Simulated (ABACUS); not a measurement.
# TiS (P-6m2) in ABACUS: further runs

The runs below take TiS through equation of state, with PBE.

Everything below comes from runs of ABACUS 3.10.1. Logs are shortened: lines on timing, memory, paths and dates and some standing lists are left out, and cuts for length are marked.

## 1. Starting point

The structure is hexagonal, space group P-6m2 (No. 187). Conventional cell: a = 3.267 Å, b = 3.267 Å, c = 3.217 Å, α = 90.00°, β = 90.00°, γ = 120.00°. Ti (site symmetry -6m2) is surrounded by 6 S at 2.48 Å. S (site symmetry -6m2) is surrounded by 6 Ti at 2.48 Å.

The cell comes from a database or a generator and needn't be the stable form of this composition.

## 2. Equation of state, PBE, 13.98 Å³/atom (volume scaled by 0.94)

INPUT reads:

```
INPUT_PARAMETERS
suffix              TiS
calculation         scf
basis_type          lcao
pseudo_dir          ./
orbital_dir         ./
symmetry            1
dft_functional      pbe
ecutwfc             100
pseudo_rcut         10
nspin               1
nbands              13
ks_solver           genelpa
smearing_method     fd
smearing_sigma      0.00367493
scf_thr             1e-07
scf_nmax            100
mixing_type         broyden
mixing_beta         0.7
cal_force           1
cal_stress          1
out_mul             1
```

STRU reads:

```
ATOMIC_SPECIES
Ti 47.8670 Ti.upf
S 32.0600 S.upf

NUMERICAL_ORBITAL
Ti_confined-atom_7au_2s1p1d.orb
S_confined-atom_7au_1s1p.orb

LATTICE_CONSTANT
1.8897261246

LATTICE_VECTORS
3.2004751124 0.0000000000 0.0000000000
-1.6002375562 2.7716927515 0.0000000000
0.0000000000 0.0000000000 3.1513893538

ATOMIC_POSITIONS
Direct

Ti
0.0
1
0.6666666667 0.3333333333 0.0000000000 1 1 1

S
0.0
1
0.0000000000 0.0000000000 0.5000000000 1 1 1
```

KPT reads:

```
K_POINTS
0
Gamma
9 9 8 0 0 0
```

Potentials or basis: PseudoDojo NC SR 0.4.1 PBE standard, SZ LCAO (the cutoffs set its grid).

The run is started by

```console
$ OMP_NUM_THREADS=1 mpirun -np 4 abacus > log
```

running log:

```text
ABACUS v3.10.1

               Atomic-orbital Based Ab-initio Computation at UStc

 ------------------------------------------------------------------------------------

 READING GENERAL INFORMATION
                           global_out_dir = OUT.TiS/
                           global_in_card = INPUT
                               pseudo_dir = ./
                              orbital_dir = ./
                                    DSIZE = 4
                                    GSIZE = 1

 READING UNITCELL INFORMATION
                                    ntype = 2
                  lattice constant (Bohr) = 1.88973
              lattice constant (Angstrom) = 1

 READING ATOM TYPE 1
                               atom label = Ti
                      L=0, number of zeta = 2
                      L=1, number of zeta = 1
                      L=2, number of zeta = 1
             number of atom for this type = 1

 READING ATOM TYPE 2
                               atom label = S
                      L=0, number of zeta = 1
                      L=1, number of zeta = 1
             number of atom for this type = 1

                        TOTAL ATOM NUMBER = 2
DIRECT COORDINATES
    atom                   x                   y                   z     mag                  vx                  vy                  vz
taud_Ti1            0.6666666667        0.3333333333        0.0000000000  0.0000        0.0000000000        0.0000000000        0.0000000000
taud_S1            0.0000000000        0.0000000000        0.5000000000  0.0000        0.0000000000        0.0000000000        0.0000000000

                          Volume (Bohr^3) = 188.651
                             Volume (A^3) = 27.9551

 Lattice vectors: (Cartesian coordinate: in unit of a_0)
             +3.20048                  +0                  +0
             -1.60024            +2.77169                  +0
                   +0                  +0            +3.15139
 Reciprocal vectors: (Cartesian coordinate: in unit of 2 pi/a_0)
            +0.312454           +0.180395                  -0
                   -0            +0.36079                  -0
                   +0                  -0            +0.31732
 The esolver type has been set to : ksdft_lcao

                PAO radial cut off (Bohr) = 10

 Read in pseudopotential file is Ti.upf
                     pseudopotential type = NC
          exchange-correlation functional = PBE
                 nonlocal core correction = 1
                        valence electrons = 12
                                     lmax = 2
                           number of zeta = 4
                     number of projectors = 6
                           L of projector = 0
                           L of projector = 0
                           L of projector = 1
                           L of projector = 1
                           L of projector = 2
                           L of projector = 2
                PAO radial cut off (Bohr) = 10

 Read in pseudopotential file is S.upf
                     pseudopotential type = NC
          exchange-correlation functional = PBE
                 nonlocal core correction = 1
                        valence electrons = 6
                                     lmax = 2
                           number of zeta = 2
                     number of projectors = 6
                           L of projector = 0
                           L of projector = 0
                           L of projector = 1
                           L of projector = 1
                           L of projector = 2
                           L of projector = 2
     initial pseudo atomic orbital number = 14

 SETUP THE ELECTRONS NUMBER
            electron number of element Ti = 12
      total electron number of element Ti = 12
             electron number of element S = 6
       total electron number of element S = 6
            AUTOSET number of electrons:  = 18
                           occupied bands = 9
                                   NLOCAL = 14
                                   NBANDS = 13
                                   NBANDS = 13
                                   NLOCAL = 14

%%%%%%%%%%%%%%%%%%%%%%%%%%%%%%%%%%%%%%%%%%%%%%%%%%%%%%%%%%%%%%%%%%%%%%%%%%%%%%%%%%%%%%%%%%%%%%%%%%%%%%%%%%
 Warning: the number of valence electrons in pseudopotential > 4 for Ti: [Ar] 3d2 4s2
 Pseudopotentials with additional electrons can yield (more) accurate outcomes, but may be less efficient.
 If you're confident that your chosen pseudopotential is appropriate, you can safely ignore this warning.
%%%%%%%%%%%%%%%%%%%%%%%%%%%%%%%%%%%%%%%%%%%%%%%%%%%%%%%%%%%%%%%%%%%%%%%%%%%%%%%%%%%%%%%%%%%%%%%%%%%%%%%%%%

 SETUP THE PLANE WAVE BASIS
 energy cutoff for charge/potential (unit:Ry) = 400
            fft grid for charge/potential = [ 40, 40, 40 ]
                        fft grid division = [ 5, 5, 5 ]
        big fft grid for charge/potential = [ 8, 8, 8 ]
[... 70 lines left out ...]
                    number of plane waves = 4317
                         number of sticks = 313

 PARALLEL PW FOR WAVE FUNCTIONS
     PROC   COLUMNS(POT)             PW
        1             79           1081
        2             78           1078
        3             78           1080
        4             78           1078
 --------------- sum -------------------
        4            313           4317

 SET NONLOCAL PSEUDOPOTENTIAL PROJECTORS
 SET NONLOCAL PSEUDOPOTENTIAL PROJECTORS
 max number of nonlocal projetors among all species is 6

 -------------------------------------------
 SELF-CONSISTENT
 -------------------------------------------

 SETUP SEARCHING RADIUS FOR PROGRAM TO SEARCH ADJACENT ATOMS
                  longest orb rcut (Bohr) = 7
   longest nonlocal projector rcut (Bohr) = 1.7
                     search radius (Bohr) = 17.4
              searching radius is (Bohr)) = 17.4
         searching radius unit is (Bohr)) = 1.89
                         PeriodicBoundary = 1
                        Radius(unit:lat0) = 9.21
                                   glayer = [ 5, 5, 4 ]
                             glayer_minus = [ 4, 4, 3 ]

Find the coordinate range of the input atom(unit:lat0).
                                  min_tau = [ -19.2, -11.1, -9.45 ]
                                  max_tau = [ 20.8, 12, 11 ]
                                BoxNumber = [ 9, 9, 7 ]

 SETUP EXTENDED REAL SPACE GRID FOR GRID INTEGRATION
                          real space grid = [ 40, 40, 40 ]
                 big cell numbers in grid = [ 8, 8, 8 ]
             meshcell numbers in big cell = [ 5, 5, 5 ]
                        extended fft grid = [ 11, 11, 10 ]
                dimension of extened grid = [ 31, 31, 29 ]
                            UnitCellTotal = 125
              Atom number in sub-FFT-grid = 2
    Local orbitals number in sub-FFT-grid = 14
                                ParaV.nnr = 4195
                                 init_chg = atomic

 LCAO ALGORITHM --------------- ION=   1  ELEC=   1--------------------------------

 Density error is 0.0634103997597
----------------------------------------------------------
     Energy           Rydberg                 eV
----------------------------------------------------------
 E_KohnSham     -140.7895931376      -1915.5406857724
 E_Harris       -139.6043965041      -1899.4152583068
 E_Fermi        1.1553566191         15.7194332421
----------------------------------------------------------
[... 80 lines left out ...]
 Density error is 5.86515169583e-09
----------------------------------------------------------
     Energy           Rydberg                 eV
----------------------------------------------------------
 E_KohnSham     -140.7887249848      -1915.5288739482
 E_KS(sigma->0) -140.7885844973      -1915.5269625181
 E_Harris       -140.7887250316      -1915.5288745847
 E_band         -6.2741231297        -85.3638245170
 E_one_elec     -37.5481122658       -510.8682759587
 E_Hartree      28.8917075547        393.0918476935
 E_xc           -24.5368400192       -333.8408351750
 E_Ewald        -107.5951992796      -1463.9077876480
 E_entropy(-TS) -0.0002809749        -0.0038228601
 E_descf        0.0000000000         0.0000000000
 E_exx          0.0000000000         0.0000000000
 E_Fermi        1.2260850751         16.6817432542
----------------------------------------------------------

 charge density convergence is achieved
 final etot is -1915.5288739 eV
 EFERMI = 16.681743254 eV

 STATE ENERGY(eV) AND OCCUPATIONS    NSPIN == 1
 1/60 kpoint (Cartesian) = 0.0000 0.0000 0.0000 (789 pws)
       1       -40.1159     0.00308642
       2       -16.6757     0.00308642
       3       -16.4181     0.00308642
       4       -16.4181     0.00308642
       5      -0.913093     0.00308642
       6        12.1576     0.00308642
       7        12.1576     0.00308642
       8        12.6630     0.00308642
       9        14.0417     0.00308642
      10        18.0116    8.67208e-15
      11        18.0116    8.67208e-15
      12        19.2434    1.73301e-25
      13        19.2434    1.73301e-25
[... 61 lines left out ...]
 6/60 kpoint (Cartesian) = -0.034717 0.060132 0.0000 (797 pws)
       1       -40.1048      0.0185185
       2       -16.6555      0.0185185
       3       -16.5236      0.0185185
       4       -16.4468      0.0185185
       5      -0.376824      0.0185185
       6        10.4137      0.0185185
       7        12.1512      0.0185185
       8        12.2154      0.0185185
       9        14.5866      0.0185185
      10        17.8483    1.36341e-12
      11        18.5059    2.65125e-18
      12        18.8855    1.33564e-21
      13        19.0036    1.25912e-22

[... levels at 54 further k points ...]

 correction force for each atom along direction 1 is -0.0912239
 correction force for each atom along direction 2 is 0.0343554
 correction force for each atom along direction 3 is -0.0145853
------------------------------------------------------------------------------------------
 TOTAL-FORCE (eV/Angstrom)
------------------------------------------------------------------------------------------
                       Ti1         0.0000000000         0.0000000000         0.0000000000
                        S1         0.0000000000         0.0000000000         0.0000000000
------------------------------------------------------------------------------------------

----------------------------------------------------------------
 TOTAL-STRESS (KBAR)
----------------------------------------------------------------
       240.6782650130         0.0000000000        -0.0000000000
         0.0000000000       240.6782650162         0.0000000000
         0.0000000000         0.0000000000       383.5937391111
----------------------------------------------------------------
 TOTAL-PRESSURE: 288.316756 KBAR

 --------------------------------------------
 !FINAL_ETOT_IS -1915.5288739481532048 eV
 --------------------------------------------
```

It took 2.4 s on 4 MPI ranks of Intel Xeon at 2.60GHz (Ice Lake), shared host; peak memory 0.4 GiB.

These settings aren't checked as converged: the numbers below hold their error.

What came out:

```
Free energy            : -1915.5289 eV
Pressure               : 28.8 GPa
Band gap on the k mesh : none (metal or under the smearing width)
Mulliken charges       : Ti +0.63; S -0.63 e
```

Caveat: the atomic orbitals were generated for these runs and aren't a published set; Mulliken charges move with the basis; the basis of atomic orbitals isn't converged, which shifts pressures, moduli and gaps.

## 3. Equation of state, PBE, 14.27 Å³/atom (volume scaled by 0.96)

INPUT is that of step 2.

STRU: that of step 2 with these lines changed.

```diff
@@ -12,5 +12,5 @@
 LATTICE_VECTORS
-3.2004751124 0.0000000000 0.0000000000
--1.6002375562 2.7716927515 0.0000000000
-0.0000000000 0.0000000000 3.1513893538
+3.2230144121 0.0000000000 0.0000000000
+-1.6115072061 2.7912123577 0.0000000000
+0.0000000000 0.0000000000 3.1735829678
```

KPT is that of step 2.

Potentials or basis: PseudoDojo NC SR 0.4.1 PBE standard, SZ LCAO (the cutoffs set its grid).

The run is started by

```console
$ OMP_NUM_THREADS=1 mpirun -np 4 abacus > log
```

Wall time 2.4 s (4 MPI ranks of Intel Xeon at 2.60GHz (Ice Lake), shared host); peak memory 0.4 GiB.

These settings aren't checked as converged: the numbers below hold their error.

What came out:

```
Free energy            : -1915.6265 eV
Pressure               : 23.8 GPa
Band gap on the k mesh : none (metal or under the smearing width)
Mulliken charges       : Ti +0.64; S -0.64 e
```

Caveat: the atomic orbitals were generated for these runs and aren't a published set; Mulliken charges move with the basis; the basis of atomic orbitals isn't converged, which shifts pressures, moduli and gaps.

## 4. Equation of state, PBE, 14.57 Å³/atom (volume scaled by 0.98)

INPUT is that of step 3.

STRU: that of step 3 with these lines changed.

```diff
@@ -12,5 +12,5 @@
 LATTICE_VECTORS
-3.2230144121 0.0000000000 0.0000000000
--1.6115072061 2.7912123577 0.0000000000
-0.0000000000 0.0000000000 3.1735829678
+3.2452428001 0.0000000000 0.0000000000
+-1.6226214001 2.8104627064 0.0000000000
+0.0000000000 0.0000000000 3.1954704386
```

KPT is that of step 3.

The run is started by

```console
$ OMP_NUM_THREADS=1 mpirun -np 4 abacus > log
```

Run time: 2.9 s. Hardware: 4 MPI ranks of Intel Xeon at 2.60GHz (Ice Lake), shared host; peak memory 0.4 GiB.

The run converged, but some of its settings lie outside the range that counts as converged, so its numbers aren't taken as properties of the crystal.

What came out:

```yaml
Free_energy: -1915.7063 eV
Pressure: 19.3 GPa
Band_gap_on_the_k_mesh: none (metal or under the smearing width)
Mulliken_charges: Ti +0.64; S -0.64 e
```

Caveat: the atomic orbitals were generated for these runs and aren't a published set; Mulliken charges move with the basis; the basis of atomic orbitals isn't converged, which shifts pressures, moduli and gaps.

## 5. Equation of state, PBE, 14.87 Å³/atom

INPUT is that of step 4.

STRU: that of step 4 with these lines changed.

```diff
@@ -12,5 +12,5 @@
 LATTICE_VECTORS
-3.2452428001 0.0000000000 0.0000000000
--1.6226214001 2.8104627064 0.0000000000
-0.0000000000 0.0000000000 3.1954704386
+3.2671707815 0.0000000000 0.0000000000
+-1.6335853908 2.8294528953 0.0000000000
+0.0000000000 0.0000000000 3.2170621100
```

KPT is that of step 4.

The run is started by

```console
$ OMP_NUM_THREADS=1 mpirun -np 4 abacus > log
```

Wall time 2.4 s (4 MPI ranks of Intel Xeon at 2.60GHz (Ice Lake), shared host); peak memory 0.4 GiB.

These settings aren't checked as converged: the numbers below hold their error.

Results:

```yaml
Free_energy: -1915.7702 eV
Pressure: 15.2 GPa
Band_gap_on_the_k_mesh: none (metal or under the smearing width)
Mulliken_charges: Ti +0.65; S -0.65 e
```

Caveat: the atomic orbitals were generated for these runs and aren't a published set; Mulliken charges move with the basis; the basis of atomic orbitals isn't converged, which shifts pressures, moduli and gaps.

## 6. Equation of state, PBE, 15.17 Å³/atom (volume scaled by 1.02)

INPUT is that of step 5.

STRU: that of step 5 with these lines changed.

```diff
@@ -12,5 +12,5 @@
 LATTICE_VECTORS
-3.2671707815 0.0000000000 0.0000000000
--1.6335853908 2.8294528953 0.0000000000
-0.0000000000 0.0000000000 3.2170621100
+3.2888083047 0.0000000000 0.0000000000
+-1.6444041524 2.8481915400 0.0000000000
+0.0000000000 0.0000000000 3.2383677780
```

KPT is that of step 5.

Potentials or basis: PseudoDojo NC SR 0.4.1 PBE standard, SZ LCAO (the cutoffs set its grid).

The run is started by

```console
$ OMP_NUM_THREADS=1 mpirun -np 4 abacus > log
```

Wall time 2.1 s (4 MPI ranks of Intel Xeon at 2.60GHz (Ice Lake), shared host); peak memory 0.4 GiB.

These settings aren't checked as converged: the numbers below hold their error.

What came out:

```yaml
Free_energy: -1915.8195 eV
Pressure: 11.5 GPa
Band_gap_on_the_k_mesh: none (metal or under the smearing width)
Mulliken_charges: Ti +0.65; S -0.65 e
```

Caveat: the atomic orbitals were generated for these runs and aren't a published set; Mulliken charges move with the basis; the basis of atomic orbitals isn't converged, which shifts pressures, moduli and gaps.

## 7. Equation of state, PBE, 15.46 Å³/atom (volume scaled by 1.04)

INPUT is that of step 6.

STRU: that of step 6 with these lines changed.

```diff
@@ -12,5 +12,5 @@
 LATTICE_VECTORS
-3.2888083047 0.0000000000 0.0000000000
--1.6444041524 2.8481915400 0.0000000000
-0.0000000000 0.0000000000 3.2383677780
+3.3101648012 0.0000000000 0.0000000000
+-1.6550824006 2.8666868085 0.0000000000
+0.0000000000 0.0000000000 3.2593967294
```

KPT is that of step 6.

The run is started by

```console
$ OMP_NUM_THREADS=1 mpirun -np 4 abacus > log
```

It took 2.1 s on 4 MPI ranks of Intel Xeon at 2.60GHz (Ice Lake), shared host; peak memory 0.4 GiB.

The run converged, but some of its settings lie outside the range that counts as converged, so its numbers aren't taken as properties of the crystal.

What came out:

```
Free energy            : -1915.8557 eV
Pressure               : 8.1 GPa
Band gap on the k mesh : none (metal or under the smearing width)
Mulliken charges       : Ti +0.66; S -0.66 e
```

Caveat: the atomic orbitals were generated for these runs and aren't a published set; Mulliken charges move with the basis; the basis of atomic orbitals isn't converged, which shifts pressures, moduli and gaps.

## 8. Equation of state, PBE, 15.76 Å³/atom (volume scaled by 1.06)

INPUT is that of step 7.

STRU: that of step 7 with these lines changed.

```diff
@@ -12,5 +12,5 @@
 LATTICE_VECTORS
-3.3101648012 0.0000000000 0.0000000000
--1.6550824006 2.8666868085 0.0000000000
-0.0000000000 0.0000000000 3.2593967294
+3.3312492219 0.0000000000 0.0000000000
+-1.6656246110 2.8849464525 0.0000000000
+0.0000000000 0.0000000000 3.2801577779
```

KPT is that of step 7.

The run is started by

```console
$ OMP_NUM_THREADS=1 mpirun -np 4 abacus > log
```

Run time: 2.3 s. Hardware: 4 MPI ranks of Intel Xeon at 2.60GHz (Ice Lake), shared host; peak memory 0.4 GiB.

These settings aren't checked as converged: the numbers below hold their error.

Results:

```yaml
Free_energy: -1915.8800 eV
Pressure: 5.1 GPa
Band_gap_on_the_k_mesh: none (metal or under the smearing width)
Mulliken_charges: Ti +0.66; S -0.66 e
```

Caveat: the atomic orbitals were generated for these runs and aren't a published set; Mulliken charges move with the basis; the basis of atomic orbitals isn't converged, which shifts pressures, moduli and gaps.

## 9. Equation of state, PBE

Potentials or basis: PseudoDojo NC SR 0.4.1 PBE standard, SZ LCAO (the cutoffs set its grid).

No new run: the results of the series are fitted here.

These settings aren't checked as converged: the numbers below hold their error.

What came out:

```
Equilibrium volume                        : 16.33 Å³/atom (rough: see the caveat)
Bulk modulus at fixed shape and positions : 132 GPa (rough)
```

Caveat: the atomic orbitals were generated for these runs and aren't a published set; the minimum lies near or beyond the end of the volumes run; the cell was scaled at fixed shape and fractional positions, which overstates the stiffness of a crystal with free parameters, most of all of layers and chains; the basis of atomic orbitals isn't converged, which shifts pressures, moduli and gaps.
